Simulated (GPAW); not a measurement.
Runs of GPAW 26.7.0 on CuCl. The structure is hexagonal, space group P6_3mc (No. 186). Conventional cell: a = 3.910 Å, b = 3.910 Å, c = 6.420 Å, α = 90.00°, β = 90.00°, γ = 120.00°. Cu (site symmetry 3m) has 4 Cl at 2.38 to 2.47 Å as nearest neighbours. Cl (site symmetry 3m) is surrounded by 4 Cu at 2.38 to 2.47 Å. 

| task | level | potentials or basis | k mesh | cutoff (eV) | smearing | maxiter | convergence | response ecut | frequency | extrapolate | mesh quality | gap on the mesh (eV) | pressure (GPa) | largest force (eV/Å) |
| --- | --- | --- | --- | --- | --- | --- | --- | --- | --- | --- | --- | --- | --- | --- |
| single point | PBEsol | PAW data sets generated in the run's folder for this functional, pw | 6 × 6 × 4 | 450 | fermi-dirac 0.05 eV | 120 | default | - | - | - | not flagged | 0.34 | -7.0 | 0.04 |
| band structure | LDA | the program's PAW data sets (release 1.2.1) made for this functional, pw | 6 × 6 × 4 | 600 | fermi-dirac 0.05 eV | 150 | - | - | - | - | not flagged | 0.30 | -8.3 | 0.02 |
| single point | LDA | the program's PAW data sets (release 1.2.1) made for this functional, pw | 6 × 6 × 4 | 450 | fermi-dirac 0.05 eV | 120 | default | - | - | - | not flagged | 0.30 | (a) | 0.02 |
| dielectric tensor | LDA | the program's PAW data sets (release 1.2.1) made for this functional, pw | 6 × 6 × 4 | 450 | fermi-dirac 0.001 eV | 150 | - | 80 eV | - | - | not flagged | 0.30 | - | - |
| band structure | PBEsol | PAW data sets generated in the run's folder for this functional, pw | 6 × 6 × 4 | 600 | fermi-dirac 0.05 eV | 150 | - | - | - | - | not flagged | 0.34 | -5.5 | 0.04 |
| single point | PBEsol | PAW data sets generated in the run's folder for this functional, pw | 8 × 8 × 4 | 600 | fermi-dirac 0.05 eV | 150 | - | - | - | - | not flagged | 0.34 | -5.5 | 0.04 |

Alike in all rows: no spin polarisation; cell as given.

Problem. Fill in the values left out.

Solution. (a) -9.7.

Caveats: with these Cu and Au data sets, volumes or pressures lay over 1.5 % or 2 GPa off other programs in two to four cells of ten (some runs); the cutoff is short for stress and forces, so pressures can be off by a GPa or more (some runs); the dielectric constant isn't converged in the k mesh (some runs); the gap is small at this level, which inflates the dielectric constant (some runs); the long-wavelength limit can be off by several per cent where d states take part (some runs); an odd mesh through Γ misses points on the zone boundary, where band edges often lie (some runs).

Timing: 6 timed runs behind this (inputs of 4 atoms) took 27 s to 9.7 min of wall time each (median 89 s), on one thread of Arm Neoverse V1 or Arm Neoverse V2. Among them: LDA single point, 27 s; PBEsol single point (2 runs), 30 to 63 s each; LDA band structure, 1.9 min; PBEsol band structure, 2 min. The times give a sense of scale, and aren't a controlled comparison. The hosts were shared with other jobs.
